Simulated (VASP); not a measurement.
The system is SrCd.

```
Cd Sr
1.0
     4.00300    0.00000    0.00000
     0.00000    4.00300    0.00000
     0.00000    0.00000    4.00300
Cd Sr
1 1
Direct
  0.00000 0.00000 0.00000
  0.50000 0.50000 0.50000
```

```yaml
Program: VASP 6.6.1
Task: relaxation of cell and atoms
Functional: vdW-DF2
Potentials_or_basis: VASP PAW PBE potentials, release 64 (Cd, Sr_sv)
Cutoff: 600 eV
k_mesh: 7 × 7 × 7
Occupations: methfessel-paxton, width 0.1 eV
Spin: no spin polarisation
```

At the start: pressure 3.3 GPa; volume 32.07 Å³/atom.

Question: Where does the relaxation end?

Answer: Over 3 steps the energy falls by 35.8 meV/atom and the volume is 35.97 Å³/atom (+12.1 %); space group Pm-3m (No. 221, to 0.05 Å).

The path:
| step | energy change (eV) | largest force (eV/Å) | pressure (GPa) | volume (Å³) |
| --- | --- | --- | --- | --- |
| 1 | 0.0000 | 0.0000 | 3.30 | 64.14 |
| 2 | -0.0696 | 0.0000 | 0.45 | 70.47 |
| 3 | -0.0716 | 0.0000 | -0.02 | 71.94 |

Final structure:
```
Cd Sr
1.0
     4.15894    0.00000    0.00000
     0.00000    4.15894    0.00000
     0.00000    0.00000    4.15894
Cd Sr
1 1
Direct
  0.00000 0.00000 0.00000
  0.50000 0.50000 0.50000
```

Caveat: the PAW data sets were made with another functional, which shifts forces and pressure a little; the volume moved by +12 % from the deposited cell, more than functionals usually miss.

The vdW-DF2 cell relaxation behind this (2 atoms in its input) took 3.5 min (wall time) on one MPI rank of Intel Xeon Platinum 8259CL (Skylake/Cascade Lake). Launch command: `mpirun -np 1 vasp_std > vasp.out`. The host was shared, so the time is rough.
